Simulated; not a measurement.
The system is SnS.

```xyz
2
Lattice="0.0000 2.9000 2.9000 2.9000 0.0000 2.9000 2.9000 2.9000 0.0000" Properties=species:S:1:pos:R:3 pbc="T T T"
Sn    2.9000    2.9000    2.9000
S     0.0000    0.0000    0.0000
```

Measurements of this composition are mostly on another form, of space group No. 62.

Base run:

* Program: an electronic-structure code
* Functional: PBEsol
* Potentials or basis: all-electron LAPW, scalar-relativistic
* Cutoff: 181 eV (chosen from the basis error)
* Basis error allowed: 0.001 eV/atom
* k mesh: 8 × 8 × 8
* Occupations: fermi-dirac, width 0.05 eV
* Spin: no spin polarisation

Its results: pressure -1.8 GPa.

**Question.** The run is repeated on the same cell with these changes: functional from PBEsol to LDA. What comes out?

**Answer.** Pressure -3.4 GPa.

LDA binds more tightly than PBEsol, so the same cell stands under less pressure.

Timing: of two timed runs behind this (inputs of 2 atoms), the shorter needed 6.3 s of wall time and the longer 8.5 s, on one thread of Arm Neoverse V1 or Arm Neoverse V2. The hosts were shared, and the program was a development build.
